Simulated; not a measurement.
Write the native input for the program that does the following.

```
Task                : relaxation of cell and atoms
Functional          : PBEsol
Dispersion          : D3(BJ)
Potentials or basis : built-in PAW
Cutoff              : 420 eV (not typed: the program's choice for these potentials)
k mesh              : 7 × 7 × 5
Occupations         : fermi-dirac, width 0.05 eV
Spin                : no spin polarisation
```

Crystal: SnAu (Yuanjiangite).

```
CELL_PARAMETERS angstrom
4.31400 0.00000 0.00000
-2.15700 3.73603 0.00000
0.00000 0.00000 5.51200
ATOMIC_POSITIONS crystal
Au 0.00000 0.00000 0.50000
Au 0.00000 0.00000 0.00000
Sn 0.66667 0.33333 0.75000
Sn 0.33333 0.66667 0.25000
```

These files were run (other wordings do the same):

input.yaml

```yaml
crystal:
  lattice:
    - [4.314, 0.0, 0.0]
    - [-2.157, 3.7360335919, 0.0]
    - [0.0, 0.0, 5.512]
  atoms:
    - { symbol: Au, position: [0.0, 0.0, 0.5] }
    - { symbol: Au, position: [0.0, 0.0, 0.0] }
    - { symbol: Sn, position: [0.6666666667, 0.3333333333, 0.75] }
    - { symbol: Sn, position: [0.3333333333, 0.6666666667, 0.25] }
hamiltonian:
  xc: pbesol
  pseudopotentials: { kind: paw }
  dispersion: d3bj
kpoints:
  mp_grid: { grid: [7, 7, 5] }
scf:
  occupations: { method: fermi_dirac, width: 0.05 }
output:
  forces: true
  stress: true
  write_density: true
  write_potential: true
  elf: true
  volumetric_format: npy
relax:
  f_tol: 0.01
  max_steps: 40
  cell: { stress_tol: 0.05 }
```

Potentials or basis: built-in PAW.

Launch:

```bash
$ dft run input.yaml --threads 2 --pin off --max-ram 5632MiB --backend cpu --events-out ev --progress --plain --runs-dir out
```

Results of the run:

```json
{
  "Relaxed volume": "21.72 Å³/atom",
  "Relaxed cell": "a = 4.266 Å, b = 4.266 Å, c = 5.512 Å, α = 90.00°, β = 90.00°, γ = 120.00°",
  "Space group after relaxing (to 0.05 Å)": "P6_3/mmc (No. 194)",
  "Energy gained by relaxing": "3.6 meV/atom",
  "Ionic steps": "4",
  "Pressure after relaxing": "0.0 GPa",
  "Band gap on the k mesh": "none (metal or under the smearing width)"
}
```

Caveat: the plane-wave basis is chosen anew once the cell has moved, so the energies of steps on either side of that aren't comparable; pairwise dispersion overbinds metals, which lowers pressure and volume; the PAW data sets come from PBE, with cores solved anew for the run's functional, which leaves a small shift of forces and pressure.

It took 11 s on 2 threads of Intel(R) Xeon(R) Platinum 8259CL CPU @ 2.50GHz (Skylake/Cascade Lake), with other jobs on the host, peak memory 0.49 GiB.
